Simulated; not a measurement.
## What DFT gives for Al₂HgS₄

```yaml
crystal:
  lattice:
    - [0.00000, 5.52788, 0.00000]
    - [5.52788, 0.00000, 0.00000]
    - [2.76394, 2.76394, -5.16728]
  atoms:
    - { symbol: Al, position: [0.50000, 0.50000, 0.00000] }
    - { symbol: Hg, position: [0.00000, 0.00000, 0.00000] }
    - { symbol: Al, position: [0.75000, 0.25000, 0.50000] }
    - { symbol: S, position: [0.39700, 0.41700, 0.72600] }
    - { symbol: S, position: [0.58300, 0.12300, 0.27400] }
    - { symbol: S, position: [0.87700, 0.85700, 0.72600] }
    - { symbol: S, position: [0.14300, 0.60300, 0.27400] }
```

Level: PBE, no spin polarisation; 420 eV; 5×5×5 Γ-centred mesh; fermi-dirac occupations (width 0.1 eV); the program, fixed geometry.

Q: Metal or insulator? Give the gap.

A: The gap is 2.15 eV, direct at the points sampled.

Q: Which atom feels the largest force, and which way?

A: The largest is on S5 (and as large on other atoms): 0.79 eV/Å, components (0.67, 0.32, -0.26). It makes 86° with the line to a nearest neighbour, Al1 at 2.29 Å.

Q: Which orbitals make up the band edges?

A: Within 0.7 eV of the edges, the states project mainly on S p (88 %) below the gap and on Hg s (38 %), S p (29 %) and S s (13 %) above it.

Q: What does the stress say?

A: The pressure is -0.6 GPa (compression positive), so with the atoms held at these fractions the cell would first shrink. The principal stresses -1.0, -1.0, 0.0 GPa differ, so its shape would change too.

Origin: a database entry at a rescaled volume. Caveats: no spin-orbit coupling, which can shift this gap by tenths of an eV.

Run time: the run behind this (7 atoms in its input) needed 66 s of wall time on one thread (processor not recorded). The program was a development build.
